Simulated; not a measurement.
# Epitaxial strain in ScIn3: moduli and critical thickness

Level of theory: DFT PBEsol, scalar-relativistic, plane waves, PAW. Run with 420 eV cutoff, 12×12×12 k-mesh, Gaussian smearing of 0.10 eV, no spin polarisation.

The relaxed crystal:

```yaml
crystal:
  lattice:
    - [4.45170, 0.00000, 0.00000]
    - [0.00000, 4.45170, 0.00000]
    - [0.00000, 0.00000, 4.45170]
  atoms:
    - { symbol: Sc, position: [0.00000, 0.00000, 0.00000] }
    - { symbol: In, position: [0.00000, 0.50000, 0.50000] }
    - { symbol: In, position: [0.50000, 0.00000, 0.50000] }
    - { symbol: In, position: [0.50000, 0.50000, 0.00000] }
```

The a-b plane is strained alike in both directions, as on a substrate, while c and the atoms relax within the symmetry that the strain leaves. Stress is positive in compression; energies are free energies at the smearing used, per atom. In a metal the modulus and the response of c depend on the k mesh and the smearing, and in simple metals such as Al they can be off by tens of per cent.

```tsv
strain (%)	c (Å)	σ in plane (GPa)	ΔE (meV/atom)
-3.0	4.5651	3.98	16.05
-2.0	4.5182	2.65	6.95
-1.0	4.4811	1.26	1.59
+0.0	4.4517	-0.11	0.00
+1.0	4.4135	-1.22	1.81
+2.0	4.3765	-2.16	6.51
+3.0	4.3385	-2.96	13.61
```

**Question.** Get the biaxial modulus twice, from the stresses and from the energies of the innermost pair.

**Answer.** From stress: M = −Δσ/Δε = (1.26 − (-1.22)) / 0.020 = 124 GPa. Two in-plane directions each store σε/2, so the energy density is Mε²: M = (mean ΔE)/(V ε²) = 1.70 meV / (22.056 Å³ × 0.010²) × 0.16022 GPa Å³/meV = 123 GPa. The two agree.

**Question.** How well does Mε², with M from the stresses, predict the outermost points?

**Answer.** 15.3 meV predicted against 16.1 computed at -3.0 %; 15.3 meV predicted against 13.6 computed at +3.0 %. The departures hold terms beyond second order and the noise of the energies.

**Question.** How does c respond, and up to what thickness can a film with 1 % or 2 % misfit stay coherent on a thick substrate?

**Answer.** c answers with ε_c = −0.76 ε. In an isotropic solid that ratio is 2ν/(1 − ν), so ν = r/(2 + r) = 0.28. A film of thickness h stores Mε²h per area, 12.4 mJ/m² per nm at 1 %. The Matthews–Blakeslee balance for pure edge misfit dislocations, h = b/(8πf(1 + ν)) × (ln(h/b) + 1), with b taken as the in-plane vector a = 4.45 Å, solved by iteration, gives 4.6 nm at f = 1 % and 1.6 nm at 2 %. This is an isotropic estimate in which the moduli cancel; the real Burgers vector, glide system, anisotropy and slow kinetics can shift it by a factor of a few, mostly upward.

Cost: 7 runs of about 5.2 core-minutes in all, on Intel Xeon 6975P-C (Granite Rapids) (shared hosts).